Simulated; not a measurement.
The system is MnSe.

```
Se Mn
1.0
     0.00000    2.73429    2.73429
     2.73429    0.00000    2.73429
     2.73429    2.73429    0.00000
Se Mn
1 1
Cartesian
  2.7343 2.7343 2.7343
  0.0000 0.0000 0.0000
```

The cell is a database's computed one.

Base run:

```yaml
Program: an electronic-structure code
Functional: PBEsol
Potentials_or_basis: built-in PAW
Cutoff: "420 eV (not typed: the program's choice for these potentials)"
k_mesh: 8 × 8 × 8
Occupations: fermi-dirac, width 0.05 eV
Spin: collinear spin, ferromagnetic start
Starting_moments: "[0.0, 4.0] μB"
Hubbard_terms: Mn d U = 4 eV
```

Its results: band gap on the k mesh 0.12 eV, indirect (least direct gap 1.91 eV); pressure 0.3 GPa; net moment 5.00 μB per cell; site moments Se +0.08; Mn +4.57 μB.

Problem. After a change of settings the same cell gave: band gap on the k mesh none (metal or under the smearing width); pressure -0.5 GPa; net moment 5.00 μB per cell; site moments Se +0.10; Mn +4.54 μB. Which change was it?
A. hubbard terms from Mn d U = 4 eV to none; hubbard projectors from ortho-atomic (the default) to none
B. hubbard terms from Mn d U = 4 eV to Mn d U = 3 eV
C. hubbard terms from Mn d U = 4 eV to Mn d U = 5 eV

Solution. B.

Caveats: the magnetic or orbital state may not be the lowest; a cell with one magnetic atom can't hold antiferromagnetic order, which such compounds often take; the PAW data sets come from PBE, with cores solved anew for the run's functional, which leaves a small shift of forces and pressure.

Wall times with 2 atoms in the input: PBEsol+U band structure (7 runs), 6.4 to 8.1 s each; PBEsol band structure, 7.5 s. They ran on 2 threads of Arm Neoverse V1. Launch command: `dft run input.yaml --threads 2 --pin off --max-ram 5632MiB --backend cpu --events-out ev --progress --plain --runs-dir out`. This isn't a like-for-like benchmark. The hosts were shared, so the times are rough. The program was a development build.
